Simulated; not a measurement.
Recipe of this trial structure of ZrCl4: random cell by space group and Wyckoff sites (Pmm2, No. 25). Lengths were set from tabulated atomic sizes, so they are only a guess.

```yaml
crystal:
  lattice:
    - [4.22364, 0.00000, 0.00000]
    - [0.00000, 8.30254, 0.00000]
    - [0.00000, 0.00000, 4.53235]
  atoms:
    - { symbol: Zr, position: [0.00000, 0.50000, 0.37919] }
    - { symbol: Cl, position: [0.00000, 0.73515, 0.47294] }
    - { symbol: Cl, position: [0.00000, 0.26485, 0.47294] }
    - { symbol: Cl, position: [0.50000, 0.33982, 0.33150] }
    - { symbol: Cl, position: [0.50000, 0.66018, 0.33150] }
```

The calculation used DFT PBE, scalar-relativistic, plane waves, PAW. Cutoff 420 eV, Gaussian smearing, Γ-centred meshes. Cell and atoms relax first on a coarse mesh, the cell is then made exact in the group found at 0.06 to 0.08 Å, and last on a converged mesh; the steps can't lower the symmetry of their start. No spin polarisation.

A guess keeps its type if space group and coordination stay and the shape of the cell changes little (axis ratios within about 15 %, angles within 6°); the volume may change.

Task: Will the relaxed cell still be of the starting type?

Result: It doesn't keep its type. The symmetry stays Pmm2 (No. 25). The volume per atom grows by 12.8 %, from 31.8 to 35.9 Å³. The shortest distance goes from 2.00 Å (Zr–Cl) to 2.35 Å (Zr–Cl). Counting neighbours within 15 % of an atom's shortest distance, the start has Cl 3/4, Zr 2 and the end Cl 1/2, Zr 6. In detail, at the end around Zr lie 2 Cl at 2.35 Å and 4 Cl at 2.61 Å; Cl on its first site is surrounded by 1 Zr at 2.35 Å; around Cl on its second site lie 2 Zr at 2.61 Å.

```
CELL_PARAMETERS angstrom
3.73605 0.00000 0.00000
0.00000 7.46108 0.00000
0.00000 0.00000 6.43073
ATOMIC_POSITIONS crystal
Zr 0.00000 0.50000 0.35538
Cl 0.00000 0.71853 0.61904
Cl 0.00000 0.28147 0.61904
Cl 0.50000 0.29681 0.19731
Cl 0.50000 0.70319 0.19731
```

The last run used a 6×4×4 mesh (in the run's order of axes) for its 5-atom cell and Gaussian smearing of 0.02 eV. No dispersion correction is applied, so the spacing and binding between layers, chains or molecules are poorly described. A structure relaxed within its symmetry needn't be a true minimum. Another cell of the same search, in I-43m, lies 94 meV/atom lower, so this cell isn't the stable form at this level. A cell as deposited in COD, relaxed alike (P2/c), lies 53 meV/atom below the lowest cell that the search refined.

In counts of neighbours, a slash parts the counts of unlike sites.

Timing: 4 of the runs behind this (PBE cell relaxation; inputs of 5 to 10 atoms) needed 8 s to 3.4 min of wall time each, on one thread of Arm Neoverse V1. Launch command: `dft run input.yaml --threads 1 --pin off --max-ram 2560MiB --backend cpu --events-out ev --progress --plain --runs-dir out`. The hosts were shared, so the times are rough. The program was a development build.
